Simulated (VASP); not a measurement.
# MgTe: restarted molecular dynamics, 2 variants

MgTe, F-43m (no. 216), 8 atoms in the cell. PBE, molecular dynamics; PAW potentials Te, Mg (PBE set).

| Restart from | Temperature at the end (K) | The same without a restart (K) | Potential energy at the end (eV/atom) | The same without a restart (eV/atom) | Electronic steps in the first step after the restart | Time (s) |
|---|---|---|---|---|---|---|
| CONTCAR with velocities, WAVECAR read | 1547.0 | 1547.0 | -2.93435 | -2.93435 | 4 | 226 |
| CONTCAR with velocities, no WAVECAR | 1547.0 | 1547.0 | -2.93435 | -2.93435 | 14 | 206 |

Limits: 120 fs of 8 atoms are too short for converged averages.

## Input of the first row

INCAR.step1:
```
SYSTEM = MgTe
GGA = PE
PREC = Normal
ENCUT = 200
EDIFF = 1E-6
NELMIN = 4
NELM = 60
ALGO = Normal
LREAL = Auto
LASPH = .TRUE.
ISMEAR = 0
SIGMA = 0.05
ISYM = 0
LWAVE = .TRUE.
LCHARG = .FALSE.
IBRION = 0
NSW = 30
POTIM = 2.0
TEBEG = 1600
ISIF = 2
RANDOM_SEED = 778368 0 0
MDALGO = 2
SMASS = 0
KPAR = 2
```

INCAR.step2, as INCAR.step1 but for:
```
- LWAVE = .TRUE.
+ LWAVE = .FALSE.
```

KPOINTS:
```
k-points
0
Monkhorst-Pack
  2 2 2
```

POSCAR.step1:
```
MgTe
1.0
    6.4639976478      0.0000000000      0.0000000000
    0.0000000000      6.4639976478      0.0000000000
    0.0000000000      0.0000000000      6.4639976478
Te Mg
4 4
Direct
    0.2500000000      0.2500000000      0.7500000000
    0.2500000000      0.7500000000      0.2500000000
    0.7500000000      0.2500000000      0.2500000000
    0.7500000000      0.7500000000      0.7500000000
    0.0000000000      0.0000000000      0.0000000000
    0.0000000000      0.5000000000      0.5000000000
    0.5000000000      0.0000000000      0.5000000000
    0.5000000000      0.5000000000      0.0000000000
```

Commands (each step's output is kept before the next begins):
```
cat potpaw_PBE.64/Te/POTCAR potpaw_PBE.64/Mg/POTCAR > POTCAR
cp INCAR.step1 INCAR
cp POSCAR.step1 POSCAR
mpirun -np 2 vasp_std > vasp.out
cp CONTCAR POSCAR
cp INCAR.step2 INCAR
mpirun -np 2 vasp_std > vasp.out
```

Changes of the last row against the first:
```
(step 1)
- LWAVE = True
+ LWAVE = False
```

VASP 6.6.1 took 226 s on 2 cores (Intel Xeon Platinum 8259CL @ 2.50GHz (Skylake/Cascade Lake)), a shared host.
